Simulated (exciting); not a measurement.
Crystal: AlRh.

```
Rh Al
1.0
     2.97732    0.00000    0.00000
     0.00000    2.97732    0.00000
     0.00000    0.00000    2.97732
Rh Al
1 1
Direct
  0.50000 0.50000 0.50000
  0.00000 0.00000 0.00000
```

The cell comes from a database or a generator and needn't be the stable form of this composition.

| Property | Result |
| --- | --- |
| Program | exciting sodium |
| Task | single point |
| Functional | PBEsol |
| Potentials or basis | all-electron LAPW+lo, shipped species files, valence relativity iora* |
| rgkmax | 7.8 |
| k mesh | 9 × 9 × 9 |
| Occupations | fermi-dirac, width 0.05 eV |
| Spin | no spin polarisation |
| gmaxvr (cutoff of density and potential) | 14 1/bohr |
| lmaxapw (and lmaxmat) | 10 |
| lmaxvr | 8 |
| nempty | 14 |
| Valence relativity | iora* |
| epsengy | 1e-05 Ha |
| epspot | 1e-05 Ha |
| maxscl | 60 |
| Muffin-tin radii | Rh 2.3, Al 2.0 bohr |

On this cell: largest force zero by symmetry; band gap on the k mesh none (metal or under the smearing width).

The same run follows on a disturbed copy (atoms moved at random, drawn with an rms of 0.05 Å):

```
Rh Al
1.0
     2.97732    0.00000    0.00000
     0.00000    2.97732    0.00000
     0.00000    0.00000    2.97732
Rh Al
1 1
Direct
  0.52445 0.52278 0.51101
  0.99278 0.00639 0.00155
```

Problem. What changes?

Solution. The energy (extrapolated to zero smearing) moves by +19.6 meV/atom; largest force 0.721 eV/Å; band gap on the k mesh none (metal or under the smearing width).

Forces on the atoms (eV/Å):
```
Rh  -0.615 -0.325 -0.189
Al   0.615  0.325  0.189
```

Caveats: the free energy is that total less TS from the occupations.

Cost: of two timed runs behind this (PBEsol single point; inputs of 2 atoms), the shorter needed 48 s of wall time and the longer 7.4 min, on one thread of Intel Xeon Platinum 8488C (Sapphire Rapids). Launch command: `OMP_NUM_THREADS=1 exciting_smp`. The hosts were shared with other jobs.
